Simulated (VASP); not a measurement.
# MoS₂: 2 changes to a working input (energy to pull the layers apart)

MoS₂, P6_3/mmc (no. 194), 6 atoms in the cell. rev-vdW-DF2; PAW potentials Mo_sv, S (PBE set).

This input works:

INCAR:
```
SYSTEM = MoS2
PREC = Accurate
ENCUT = 520
EDIFF = 1E-7
ISMEAR = 0
SIGMA = 0.02
LREAL = .False.
LASPH = .True.
GGA_COMPAT = .False.
ALGO = Normal
NELM = 150
ISIF = 2
LWAVE = .False.
LCHARG = .False.
GGA = MK
PARAM1 = 0.1234568
PARAM2 = 0.7114
ZAB_VDW = -1.8867
LUSE_VDW = .True.
AGGAC = 0.0
KPAR = 4
```

KPOINTS.step1:
```
Automatic mesh
0
Gamma
  6 6 2
  0 0 0
```

KPOINTS.step2:
```
Automatic mesh
0
Gamma
  6 6 1
  0 0 0
```

POSCAR.step1:
```
MoS2
1.0
    3.1690000000      0.0000000000      0.0000000000
   -1.5845000000      2.7444345046      0.0000000000
    0.0000000000      0.0000000000     12.3240000000
Mo S
2 4
Direct
    0.6666666670      0.3333333330      0.7500000000
    0.3333333330      0.6666666670      0.2500000000
    0.6666666670      0.3333333330      0.3770000000
    0.3333333330      0.6666666670      0.8770000000
    0.6666666670      0.3333333330      0.1230000000
    0.3333333330      0.6666666670      0.6230000000
```

POSCAR.step2:
```
MoS2
1.0
    3.1690000000      0.0000000000      0.0000000000
   -1.5845000000      2.7444345046      0.0000000000
    0.0000000000      0.0000000000     28.3240000000
Mo S
2 4
Direct
    0.6666666670      0.3333333330      0.6087770090
    0.3333333330      0.6666666670      0.1087770090
    0.6666666670      0.3333333330      0.1640357290
    0.3333333330      0.6666666670      0.6640357290
    0.6666666670      0.3333333330      0.0535182880
    0.3333333330      0.6666666670      0.5535182880
```

Commands (each step's output is kept before the next begins):
```
cat potpaw_PBE.64/Mo_sv/POTCAR potpaw_PBE.64/S/POTCAR > POTCAR
cp KPOINTS.step1 KPOINTS
cp POSCAR.step1 POSCAR
mpirun -np 4 vasp_std > vasp.out
rm WAVECAR CHG
cp KPOINTS.step2 KPOINTS
cp POSCAR.step2 POSCAR
mpirun -np 4 vasp_std > vasp.out
```

Change A:

```
(all steps)
- AGGAC = 0.0
+ AGGAC = 1.0
```

Change B:

```
(all steps)
- ENCUT = 520
+ ENCUT = 150
```

How does each of the changed runs end?

## Answer

- A: The run ends normally, but its results are wrong: stress along the normal -7.608 in place of 0.523 GPa; separation energy at the given spacing 40.96 in place of 23.29 meV/Å². Semilocal correlation left on beside the nonlocal term.
- B: The run ends normally, but its results are wrong: stress along the normal -163.567 in place of 0.523 GPa; separation energy at the given spacing 30.96 in place of 23.29 meV/Å². Cutoff far too low.

The van der Waals functional takes its semilocal correlation from the LDA. With AGGAC = 1 the GGA's correlation is counted too.

The working inputs serve as the yardstick here. Their own meshes and cutoffs needn't be converged.

Run times: 4 timed runs behind this (inputs of 6 atoms) took 1.8 min to 3 h of wall time each, on 4 MPI ranks of Intel Xeon Platinum 8259CL (Skylake/Cascade Lake). For example: rev-vdW-DF2 relaxation, 3 h. The hosts were shared, so the times are rough.
